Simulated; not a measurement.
# RbAlF4: the band gap up the ladder of functionals

The task here is to estimate one member of a computed series from the others.

Code: an electronic-structure code. PAW datasets, plane waves. Computed at 0 K without zero-point motion; spin polarisation is off.

### Starting point

The cell was relaxed beforehand with r2SCAN.

It is tetragonal, P4/mmm (No. 123); conventional cell a = 3.658 Å, c = 6.265 Å, 13.97 Å³ an atom. Near Rb stand 8 F at 2.93 Å; near Al stand 6 F at 1.76–1.83 Å; near F stand 2 Al at 1.83 Å; near F stand 1 Al at 1.76 Å.

Coordinates:

```cif
data_structure
_symmetry_space_group_name_H-M 'P 1'
_symmetry_Int_Tables_number 1
_cell_length_a 3.6581
_cell_length_b 3.6581
_cell_length_c 6.2645
_cell_angle_alpha 90.000
_cell_angle_beta 90.000
_cell_angle_gamma 90.000
_cell_volume 83.83
loop_
_atom_site_label
_atom_site_type_symbol
_atom_site_fract_x
_atom_site_fract_y
_atom_site_fract_z
_atom_site_occupancy
Rb1 Rb 0.50000 0.50000 0.50000 1
Al1 Al 0.00000 0.00000 0.00000 1
F1 F 0.50000 0.00000 0.00000 1
F2 F 0.00000 0.50000 0.00000 1
F3 F 0.00000 0.00000 0.28140 1
F4 F 0.00000 0.00000 0.71860 1
```

The first run:

File input.yaml:

```yaml
crystal:
  lattice:
    - [3.6580863127, 0.0, 0.0]
    - [0.0, 3.6580863127, 0.0]
    - [0.0, 0.0, 6.2645282818]
  atoms:
    - { symbol: Rb, position: [0.5, 0.5, 0.5] }
    - { symbol: Al, position: [0.0, 0.0, 0.0] }
    - { symbol: F, position: [0.5, 0.0, 0.0] }
    - { symbol: F, position: [0.0, 0.5, 0.0] }
    - { symbol: F, position: [0.0, 0.0, 0.281398702] }
    - { symbol: F, position: [0.0, 0.0, 0.718601298] }
kpoints:
  mp_grid: { grid: [8, 8, 4] }
  band_path:
    path:
      - [[0.0, 0.0, 0.0], [2.154496055974e-51, 0.5, 5.657495417668e-34], [0.5, 0.5, 3.20591407239e-33], [0.0, 0.0, 0.0], [-3.851373983553e-50, -1.018930213106e-50, 0.5], [-9.296285539812e-50, 0.5, 0.5], [0.5, 0.5, 0.5], [-3.851373983553e-50, -1.018930213106e-50, 0.5]]
      - [[2.154496055974e-51, 0.5, 5.657495417668e-34], [-9.296285539812e-50, 0.5, 0.5]]
      - [[0.5, 0.5, 3.20591407239e-33], [0.5, 0.5, 0.5]]
    npoints: 10
hamiltonian:
  xc: pbe
scf:
  occupations: { method: fermi_dirac, width: 0.02 }
  n_extra_bands: 5
output:
  forces: true
  stress: true
  eigenvalues: true
```

Started as:

```bash
$ dft run input.yaml --threads 2 --pin off --max-ram 18432MiB --backend cpu --events-out ev --progress --plain --runs-dir out
```

Among the steps run: PBE band path; Single point with r2SCAN; HSE06; Single point with PBE+SOC; PBE0; Single point with LDA; Single point with DDH-PBE0; Hartree-Fock.

One table of the session follows, with a row left open; its other results are not shown here.

```
       level  gap (eV)
         PBE      7.20
      r2SCAN      8.06
       HSE06      9.41
     PBE+SOC      7.20
        PBE0     10.18
         LDA      6.83
    DDH-PBE0     13.03
Hartree-Fock         ?
```

Q: Estimate the row for Hartree-Fock from the others.

The run gave: gap (eV): 19.32. In the column «gap (eV)» it is the highest.

Meshes: PBE 8×8×4, r2SCAN 8×8×4, HSE06 4×4×2, PBE+SOC 8×8×4, PBE0 4×4×2, LDA 8×8×4, DDH-PBE0 4×4×2, Hartree-Fock 4×4×2

The gap runs from 6.83 eV (LDA) to 19.32 eV (Hartree-Fock). PBE reaches 76 % of the HSE06 value, and r2SCAN 86 %. PBE0 lies 0.77 eV above HSE06, which differs from it by screening the long-range exchange.

Caveats from the session: Warnings in the runs' records: stress exchange threshold loose, stress scf threshold loose.

Cost: 8 timed runs behind this (inputs of 6 atoms) needed 2.3 to 34 s of wall time each (median 10 s), on 2 threads of AMD EPYC 7R13 (Zen 3), plus one NVIDIA H100 GPU for 5 of the runs. Of these: LDA single point, 2.3 s on 2 threads; PBE band structure, 3.4 s on 2 threads; r2SCAN single point, 5.1 s on 2 threads; PBE0 single point, 22 s on one NVIDIA H100 GPU, with 2 threads; HSE06 single point, 34 s on one NVIDIA H100 GPU, with 2 threads. This isn't a like-for-like benchmark. The hosts were shared, and the program was a development build.
